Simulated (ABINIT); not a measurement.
Input of an ABINIT 10.8.3 (patched build) run:

The input run.abi:

```
# Datasets: ground state, then fixed potential
ndtset 2

# Pseudopotentials
pp_dirpath "./"
pseudos "Hf.GGA_PBE-JTH.xml, S.GGA_PBE-JTH.xml"

# Structure
acell 3*1.0
rprim
     6.8779684858     0.0000000000     0.0000000000
    -3.4389842429     5.9564954351     0.0000000000
     0.0000000000     0.0000000000    11.4433545989
ntypat 2
znucl 72 16
natom 3
typat 1 2 2
xcart
     0.0000000000     0.0000000000     0.0000000000
    -0.0000000003     3.9709969569     2.7011803942
     3.4389842432     1.9854984782     8.7421742047

# Plane-wave basis
ecut 544.227725 eV
pawecutdg 40.0
pawxcdev 0

# Exchange and correlation
ixc 11

# Bands and occupations
occopt 3
tsmear 0.05 eV

# SCF cycle
nstep 100

# Output
iomode 3
prtwf 0
prteig 0
prtebands 0
enunit 1
prtden1 1
prtvha1 1
prtvclmb1 1
prtpot1 1

# Dataset 1
kptopt1 1
ngkpt1 8 8 5
nshiftk1 1
shiftk1 0.0 0.0 0.0
nband1 16
tolvrs1 1.0e-9

# Dataset 2: bands along G-M-K-G-A-L-H-A
iscf2 -2
getden2 1
nband2 22
nbdbuf2 4
tolwfr2 1.0e-11
kptopt2 -7
ndivsm2 6
prteig2 1
kptbounds2
     0.0000000000     0.0000000000     0.0000000000
     0.5000000000     0.0000000000     0.0000000000
     0.3333333333     0.3333333333     0.0000000000
     0.0000000000     0.0000000000     0.0000000000
     0.0000000000     0.0000000000     0.5000000000
     0.5000000000     0.0000000000     0.5000000000
     0.3333333333     0.3333333333     0.5000000000
     0.0000000000     0.0000000000     0.5000000000
```

Potentials or basis: JTH PAW PBE v2.0.

Command:

```bash
$ abinit run.abi > log 2>&1
```

(1) Estimate the largest force.

(2) Predict the band gap on the k mesh.

(3) Predict the pressure.

Results:

(1) 0.164 eV/Å.

(2) 1.22 eV, indirect (least direct gap 1.93 eV).

(3) 1.5 GPa.

Caveat: spin-orbit coupling is left out, which moves the levels of the heavy elements; this functional lacks dispersion, which binds the layers, so the pressure and a relaxed spacing across them are unreliable.

**What was measured.**

“Stress-Tuned Optical Transitions in Layered 1T-MX2 (M=Hf, Zr, Sn; X=S, Se) Crystals”, 2022, pmc:9565717 quotes, for a bulk crystal of HfS2: band gap 1.96 eV (indirect).

Measured gap of HfS2: 1.96 eV (indirect; quoted in “Stress-Tuned Optical Transitions in Layered 1T-MX2 (M=Hf, Zr, Sn; X=S, Se) Crystals”, 2022, pmc:9565717). This calculation gives 1.20 eV (-0.76 eV). Spin-orbit coupling on Hf is left out. The value is that of PBE, without temperature or zero-point motion. Semilocal functionals fall short of measured gaps as a rule. The cell is a database's relaxed one, not the measured one, which moves gaps too.

Run time: a run of the PBE band structure behind this (3 atoms in its input) took 1.9 min of wall time on one thread of Arm Neoverse V1. The host was shared with other jobs.
